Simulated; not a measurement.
## MnRh: changes ranked by their effect on the pressure

```yaml
crystal:
  lattice:
    - [3.02749, 0.00000, 0.00000]
    - [0.00000, 3.02749, 0.00000]
    - [0.00000, 0.00000, 3.02749]
  atoms:
    - { symbol: Mn, position: [0.00000, 0.00000, 0.00000] }
    - { symbol: Rh, position: [0.50000, 0.50000, 0.50000] }
```

Atom numbers follow the list: Mn1, Rh2.

The cell is the one relaxed in the Materials Project (mp-417), not relaxed further here; entries there can be hypothetical.

Other magnetic orders may lie lower; this is the state that the run reached.

Level of theory: DFT, PBE, all-electron LAPW, scalar-relativistic.

Settings: a Γ-centred 11×11×11 k mesh, Fermi–Dirac smearing of 0.05 eV, basis error target 1 meV/atom, spin-polarised from start moments Mn1 4, Rh2 1 μB.

In this reference run the pressure is 0.8 GPa (positive in compression). Each change below is made alone, on the same k mesh, with fractional coordinates held unless an atom is moved; x, y and z are the Cartesian axes.

(1) One change shifts the pressure by -15.0 GPa. Which?
A. functional pbesol
B. no relativity
C. functional lda
D. functional r2scan
E. volume scaled by 1.03
F. no spin polarisation

## Answers

(1) C. The others give: no relativity, +6.3 GPa; functional r2scan, -1.6 GPa; functional pbesol, -8.4 GPa; no spin polarisation, -17.7 GPa; volume scaled by 1.03, -5.2 GPa.

Timing: 7 timed runs behind this (inputs of 2 atoms) took 20 s to 2.6 min of wall time each (median 73 s), on one thread of AMD EPYC 9R45 (Zen 5) or Arm Neoverse N1. Launch command: `dft run input.yaml --threads 1 --pin off --max-ram 3072MiB --backend cpu --events-out ev --progress --plain --runs-dir out`. The hosts were shared, and the program was a development build.
